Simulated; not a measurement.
A plane-wave DFT run (scalar-relativistic PAW potentials unless the input names others): input and command.

```yaml
crystal:
  lattice:
    - [-1.5366934, 1.5366934, 1.58422]
    - [1.5366934, -1.5366934, 1.58422]
    - [1.5366934, 1.5366934, -1.58422]
  atoms:
    - { symbol: Pt, position: [0.0, 0.0, 0.0] }
basis:
  ecutwfc: "400 K"
kpoints:
  mp_grid: { grid: [22, 22, 22] }
hamiltonian:
  xc: lda
scf:
  occupations: { method: gaussian, width: 0.15 }
  max_iter: 75
output:
  forces: true
  eigenvalues: true
  stress: true
```

```bash
dft run input.yaml --threads 1 --pin off --max-ram 2560MiB --backend cpu --events-out ev --progress --plain --runs-dir out
```

Task: Will this input run?

Result: The program refuses it, because of a cutoff in the wrong unit (basis.ecutwfc: 520.0 → "400 K"). With the sound run's settings it is accepted.

Abridged log:
```
Error: inconsistent input (basis.ecutwfc, kpoints): the smallest per-k basis holds n_pw = 0 plane waves (k-point 1, counted from 0 among those solved) but the deck needs at least 10 band(s) per channel, and no run solves more bands than the smallest per-k basis has plane waves; raise basis.ecutwfc until the smallest per-k basis, which caps the automatic band count, holds at least 10 plane waves
```